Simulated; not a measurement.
NaFeO2:

```xyz
4
Lattice="1.5090 0.8712 5.3371 -1.5090 0.8712 5.3371 0.0000 -1.7424 5.3371" Properties=species:S:1:pos:R:3 pbc="T T T"
Fe    0.0000    0.0000    8.0056
Na    0.0000    0.0000    0.0000
O     0.0000    0.0000    3.7604
O     0.0000    0.0000   12.2508
```

The cell is a database's computed one.

Alike in all runs: program unnamed; functional PBE; potentials or basis built-in PAW; cutoff 420 eV (not typed: the program's choice for these potentials); k mesh 9 × 9 × 9; occupations fermi-dirac, width 0.05 eV.

Starts and where they ended:

```csv
start,free energy over the lowest (meV/atom),net moment (μB),site or absolute moments (μB),gap
"collinear spin, ferromagnetic start of up to 1.5 μB; fixed moment 1.5",50.2,1.50,Fe +1.40; Na +0.00; O -0.01,-
"collinear spin, ferromagnetic start of up to 0.8 μB; fixed moment 0.8",53.3,0.80,Fe +0.75; Na +0.00; O -0.01,-
"collinear spin, ferromagnetic start of up to 3 μB; fixed moment 3",41.7,3.00,Fe +2.62; Na +0.01; O +0.07,-
"collinear spin, program default start; fixed moment 0",95.7,0.00,-,-
"collinear spin, ferromagnetic start of up to 2.2 μB; fixed moment 2.2",55.8,2.20,Fe +2.00; Na +0.00; O +0.01,-
"collinear spin, ferromagnetic start of up to 4.5 μB; fixed moment 4.5",0.0,4.50,Fe +3.58; Na +0.01; O +0.28,-
"collinear spin, ferromagnetic start of up to 3.8 μB; fixed moment 3.8",19.5,3.80,Fe +3.17; Na +0.01; O +0.17,-
"collinear spin, ferromagnetic start of up to 6 μB; fixed moment 6",905.6,6.00,Fe +3.86; Na +0.06; O +0.67,-
```

All polarised runs hold their moment fixed, so the table maps the energy against it. A still lower state may exist.

Caveats: the total moment is fixed, so each spin has its own Fermi level; a cell with one magnetic atom can't hold antiferromagnetic order, which such compounds often take (some runs); forces of over 1 eV/Å show positions far from the minimum, so gaps and moduli don't describe the material at rest (some runs).

Timing: 8 timed runs behind this (PBE single point; inputs of 4 atoms) took 4.8 to 11 s of wall time each (median 7.2 s), on 2 threads of Arm Neoverse V1. Launch command: `dft run input.yaml --threads 2 --pin off --max-ram 5632MiB --backend cpu --events-out ev --progress --plain --runs-dir out`. The hosts were shared, so the times are rough. The program was a development build.
